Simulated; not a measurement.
In$_{2}$Bi: what symmetry allows forces and stress to be

```
In Bi
1.0
     0.01559    2.46214    7.14467
     2.18719    0.00000    7.14938
     2.17160    2.46214    0.00471
In Bi
2 1
Cartesian
  2.2588 2.4621 4.6257
  2.1156 2.4621 9.6730
  0.0000 0.0000 0.0000
```

All numbers below come from an electronic-structure code, DFT PBEsol, scalar-relativistic, plane waves, PAW.

Cutoff 420 eV; k points 12×12×12 on the computed 3-atom cell (Γ-centred); Gaussian smearing, width 0.10 eV; no spin polarisation.

This distorted cell has space group C2/m, with 4 operations.

Without a calculation: in which directions can each atom feel a force?

A force must be left unchanged by every operation that keeps its atom in place, so it lies in the space that those operations leave fixed. Atoms that the group maps onto each other feel forces of one size.
| atom | site symmetry | operations at the site | equivalent to atom | allowed force (Cartesian) |
| --- | --- | --- | --- | --- |
| In1 | m | 2 | 1 | in the plane normal to (0.00, 1.00, 0.00) |
| In2 | m | 2 | 1 | in the plane normal to (0.00, 1.00, 0.00) |
| Bi3 | 2/m | 4 | 3 | none |

That leaves 2 independent force components of 9. A relaxation in this cell that keeps the symmetry moves the atoms in these directions alone.

And the stress tensor?

It must be invariant under the point group, which leaves 4 independent components: yz, xy vanish.

Do the computed values obey this?

Yes. Forces (eV/Å):
```
In1 -0.285  0.000  0.570
In2  0.285  0.000 -0.570
Bi3  0.000  0.000  0.000
```

Stress (GPa, compression positive, xx yy zz yz xz xy): 5.34 4.84 4.43 0.00 -0.72 0.00. The program imposes the same operations on density, forces and stress, so this confirms the analysis and is no independent test of the calculation.

Spin–orbit coupling is left out, which can shift energies with elements as heavy as these.

Cost: the PBEsol single point behind this (3 atoms in its input) needed 43 s on one thread (processor not recorded). The program was a development build.
